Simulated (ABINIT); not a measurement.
Runs of ABINIT 10.8.3 (patched build) on FeO (Wuestite). The structure is cubic, space group Fm-3m (No. 225). Conventional cell: a = 4.311 Å, b = 4.311 Å, c = 4.311 Å, α = 90.00°, β = 90.00°, γ = 90.00°. Around Fe (site symmetry m-3m) lie 6 O at 2.16 Å. O (site symmetry m-3m) has 6 Fe at 2.16 Å as nearest neighbours. 

| level | gap on the mesh (eV) | pressure (GPa) | moment (μB) |
| --- | --- | --- | --- |
| PW91 | none | -1.7 | 4.00 |
| AM05 | none | (a) | 4.00 |
| revPBE | none | 2.8 | 4.00 |
| WC | none | -8.7 | 4.00 |

Alike in all rows: task band structure; potentials or basis JTH PAW PBE v2.0; spin collinear, ferromagnetic start; cell as given; k mesh 11 × 11 × 11; cutoff (eV) 844; smearing fermi-dirac 0.05 eV.

Question: Fill in the values left out.

Answer: (a) -9.1.

Caveats: the PAW data sets were made with another functional, which shifts forces and pressure a little; a cell with one magnetic atom can't hold antiferromagnetic order, which such compounds often take; semilocal functionals often make such compounds metallic where correlation or magnetic order opens a gap, which also shifts bond lengths.

A gap of «none» marks a metal or a gap under the smearing width.

Wall-clock times with 2 atoms in the input: WC band structure, 2.5 min; revPBE band structure, 2.7 min; PW91 band structure, 2.7 min; AM05 band structure, 3.2 min. They ran on one thread of Arm Neoverse V2. Launch command: `abinit run.abi > log 2>&1`. This isn't a like-for-like benchmark. The hosts were shared, so the times are rough.
